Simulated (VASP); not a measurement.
Set up this calculation in VASP 6.6.1, as the native input.

- Task: relaxation of cell and atoms
- Functional: PBE
- Potentials or basis: VASP PAW PBE potentials, release 64 (Ti_sv, Pt)
- Cutoff: 600 eV
- k mesh: 10 × 10 × 10
- Occupations: fermi-dirac, width 0.05 eV
- Spin: no spin polarisation
- Dipole correction: no
- Further INCAR settings: ALGO = Normal; EDIFF = 1e-06; IBRION = 2; EDIFFG = -0.005; NSW = 100; ISIF = 3

The structure of TiPt lies in POSCAR:

```
TiPt
1.0
    3.1471886123      0.0000000000      0.0000000000
    0.0000000000      3.1471886123      0.0000000000
    0.0000000000      0.0000000000      3.1471886123
Ti Pt
1 1
Direct
    0.5000000000      0.5000000000      0.5000000000
    0.0000000000      0.0000000000      0.0000000000
```

The cell comes from a database or a generator and needn't be the stable form of this composition.

The cell isn't the ideal one: cell and atoms relaxed from 0.97 times the given volume.

One way to write it, as run:

INCAR

```
SYSTEM = TiPt
ALGO = Normal
EDIFF = 1E-6
EDIFFG = -0.005
ENCUT = 600
GGA = PE
IBRION = 2
ISIF = 3
ISMEAR = -1
LASPH = .True.
LCHARG = .False.
LREAL = .False.
LWAVE = .False.
NELM = 60
NSW = 100
PREC = Accurate
SIGMA = 0.05
```

KPOINTS

```
k-points
0
Gamma
  10 10 10
  0 0 0
```

Potentials or basis: VASP PAW PBE potentials, release 64 (Ti_sv, Pt).

The run is started by

```bash
$ cat potpaw_PBE.64/Ti_sv/POTCAR potpaw_PBE.64/Pt/POTCAR > POTCAR
$ mpirun -np 1 vasp_std > vasp.out
```

It gave:

* Relaxed volume: 16.07 Å³/atom
* Relaxed cell: a = 3.179 Å, b = 3.179 Å, c = 3.179 Å, α = 90.00°, β = 90.00°, γ = 90.00°
* Space group after relaxing (to 0.05 Å): Pm-3m (No. 221)
* Energy gained by relaxing: 8.9 meV/atom
* Ionic steps: 4
* Pressure after relaxing: 0.0 GPa
* Band gap on the k mesh: none (metal or under the smearing width)

It took 75 s on 1 thread of Intel(R) Xeon(R) Platinum 8488C (Sapphire Rapids) (shared host), peak memory 0.19 GiB.
